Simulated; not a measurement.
**BeCo: the effect of starting spin order**

Crystal: BeCo.

```xyz
2
Lattice="2.6060 0.0000 0.0000 0.0000 2.6060 0.0000 0.0000 0.0000 2.6060" Properties=species:S:1:pos:R:3 pbc="T T T"
Co    1.3030    1.3030    1.3030
Be    0.0000    0.0000    0.0000
```

Alike in all runs:

| Quantity | Value |
| --- | --- |
| Program | unnamed code |
| Task | single point |
| Functional | PBE |
| Potentials or basis | built-in PAW |
| Cutoff | 420 eV (not typed: the program's choice for these potentials) |
| k mesh | 10 × 10 × 10 |
| Occupations | fermi-dirac, width 0.05 eV |

```tsv
starting spin order	spin	starting moments	energy over the lowest run (meV/atom)	pressure (GPa)	final net moment (μB)	final largest site moment (μB)
spin off	no spin polarisation	-	?	?	?	?
fm	collinear spin, ferromagnetic start	[2.0, 0.0] μB	0.0	-2.8	0.42	0.44
random	collinear spin, random start	[-0.4, 0.0] μB	0.0	-2.8	-0.42	0.44
```

Task: What does the run with starting spin order spin off give?

Result: Energy over the lowest run 3.8 meV/atom; pressure -3.3 GPa; final net moment 0.00 μB; final largest site moment 0.00 μB.

Cost: 3 timed runs behind this (PBE single point; inputs of 2 atoms) needed 0.64 to 1.7 s of wall time each, on 2 threads of Intel Xeon Platinum 8375C (Ice Lake). Launch command: `dft run input.yaml --threads 2 --pin off --max-ram 5632MiB --backend cpu --events-out ev --progress --plain --runs-dir out`. The hosts were shared, and the program was a development build.
